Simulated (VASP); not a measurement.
SrMn2P2:

```xyz
5
Lattice="3.8517 0.0000 0.0000 -1.9259 3.3357 0.0000 0.0000 0.0000 7.1257" Properties=species:S:1:pos:R:3 pbc="T T T"
Sr    0.0000    0.0000    0.0000
Mn    0.0000    2.2238    4.3626
Mn    1.9259    1.1119    2.7632
P     0.0000    2.2238    2.0954
P     1.9259    1.1119    5.0304
```

The cell is a database's computed one.

| Item | Value |
| --- | --- |
| Program | VASP 6.6.1 |
| Task | relaxation of cell and atoms |
| Functional | PBEsol |
| Potentials or basis | VASP PAW PBE potentials, release 64 (Sr_sv, Mn_pv, P) |
| Cutoff | 600 eV |
| k mesh | 6 × 6 × 3 |
| Occupations | fermi-dirac, width 0.05 eV |
| Spin | collinear spin, ferromagnetic start |
| Starting moments | [0.0, 4.0, 4.0, 0.0, 0.0] μB |

At the start: pressure -4.7 GPa; volume 18.31 Å³/atom.

Question: Where does the relaxation end?

Answer: Over 7 steps the energy falls by 15.5 meV/atom and the volume is 17.41 Å³/atom (-4.9 %); space group P-3m1 (No. 164, to 0.05 Å); moment 3.56 μB per cell.

Step by step:
| step | energy change (eV) | largest force (eV/Å) | pressure (GPa) | volume (Å³) |
| --- | --- | --- | --- | --- |
| 1 | 0.0000 | 0.2983 | -4.73 | 91.55 |
| 2 | -0.0461 | 0.3041 | 3.39 | 84.58 |
| 3 | -0.0745 | 0.0938 | -0.02 | 87.09 |
| 4 | -0.0769 | 0.0830 | 0.10 | 86.83 |
| 5 | -0.0770 | 0.0474 | 0.07 | 86.88 |
| 6 | -0.0773 | 0.0298 | 0.03 | 86.95 |
| 7 | -0.0774 | 0.0017 | -0.07 | 87.07 |

Final structure:
```
Sr Mn P
1.0
     3.77458    0.00000    0.00000
    -1.88729    3.26888    0.00000
     0.00000    0.00000    7.05653
Sr Mn P
1 2 2
Direct
  0.00000 0.00000 0.00000
  0.33333 0.66667 0.61129
  0.66667 0.33333 0.38871
  0.33333 0.66667 0.29556
  0.66667 0.33333 0.70444
```

Caveat: the PAW data sets were made with another functional, which shifts forces and pressure a little; only a ferromagnetic start was run, and an antiferromagnetic order may lie lower in energy.

The PBEsol cell relaxation behind this (5 atoms in its input) took 11 min on one MPI rank of Intel Xeon Platinum 8259CL (Skylake/Cascade Lake). The command was `mpirun -np 1 vasp_std > vasp.out`. The host was shared, so the time is rough.
